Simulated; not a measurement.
Computed with DFT PBE, scalar-relativistic, plane waves, PAW. All cells share a 420 eV cutoff and Γ-centred k meshes spaced at most 0.3 Å⁻¹ (0.19 for metals, 2π included).

All energies are static (0 K, no zero-point motion). Only the structures computed here compete, so a lower one can exist. The k mesh leaves about 4 meV/atom of noise in metals. Spin–orbit coupling is left out. No run is spin-polarised.

6 distinct structures were compared, and only named types are asked about.

(1) Which is lower for Ta2N, the cuprite or the anti-CaCl2 structure, and by how much?

(2) Which is lower for Ta2N, the cuprite or the anti-cadmium iodide structure, and by how much?

(3) Which is lower for Ta2N, the anti-CaCl2 or the anti-cadmium iodide structure, and by how much?

Results:

(1) The anti-CaCl2 structure, by 696 meV/atom. It takes 13.4 Å³/atom against 16.3.

(2) The anti-cadmium iodide structure, by 616 meV/atom. It takes 13.6 Å³/atom against 16.3.

(3) The anti-CaCl2 structure, by 80 meV/atom. It takes 13.4 Å³/atom against 13.6.

Time and hardware: 10 of the runs behind this (inputs of 2 to 30 atoms) needed 17 s to 6.6 min of wall time each (median 1.7 min), on 1 to 4 threads of Intel Xeon 6975P-C (Granite Rapids) or Intel Xeon Platinum 8259CL (Skylake/Cascade Lake), where recorded. Some hosts were shared, so the times are rough. The program was a development build.
